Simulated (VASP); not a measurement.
Wanted: the native input for a VASP 6.6.1 run.

```yaml
Task: single point
Functional: PBEsol
Potentials_or_basis: VASP PAW PBE potentials, release 64 (Ti_sv, S)
Cutoff: 520 eV
k_mesh: 15 × 15 × 14
Occupations: gaussian, width 0.1 eV
Spin: no spin polarisation
Dipole_correction: no
Further_INCAR_settings: ALGO = Fast; EDIFF = 1e-06; NBANDS = 16
```

The structure of TiS lies in POSCAR:

```
TiS
1.0
    3.2204989506      0.0000000000      0.0000000000
   -1.6102494753      2.7890339041      0.0000000000
    0.0000000000      0.0000000000      3.1854792633
Ti S
1 1
Direct
    0.6666666667      0.3333333333      0.0000000000
    0.0000000000      0.0000000000      0.5000000000
```

The cell comes from a database or a generator and needn't be the stable form of this composition.

The cell isn't the ideal one: relaxed again under DFT PBEsol, scalar-relativistic, plane waves, PAW.

One way to write it, as run:

INCAR

```
  PREC = Accurate
  ENCUT = 520
  EDIFF = 1E-6
  ISMEAR = 0
  SIGMA = 0.1
  LREAL = F
  LASPH = T
  NELM = 100
  ALGO = Fast
  ISIF = 2
  LWAVE = F
  LCHARG = F
  GGA = PS
  NBANDS = 16
```

KPOINTS

```
regular mesh
0
Gamma
  15 15 14
```

Potentials or basis: VASP PAW PBE potentials, release 64 (Ti_sv, S).

Command:

```console
$ cat potpaw_PBE.64/Ti_sv/POTCAR potpaw_PBE.64/S/POTCAR > POTCAR
$ mpirun -np 1 vasp_std > vasp.out
```

Results of the run:

```yaml
Pressure: 0.2 GPa
Band_gap_on_the_k_mesh: none (metal or under the smearing width)
```

Caveat: the PAW data sets were made with another functional, which shifts forces and pressure a little.

Run time: 110 s on 1 thread of Intel(R) Xeon(R) Platinum 8259CL CPU @ 2.50GHz (Skylake/Cascade Lake), with other jobs on the host, peak memory 0.21 GiB.
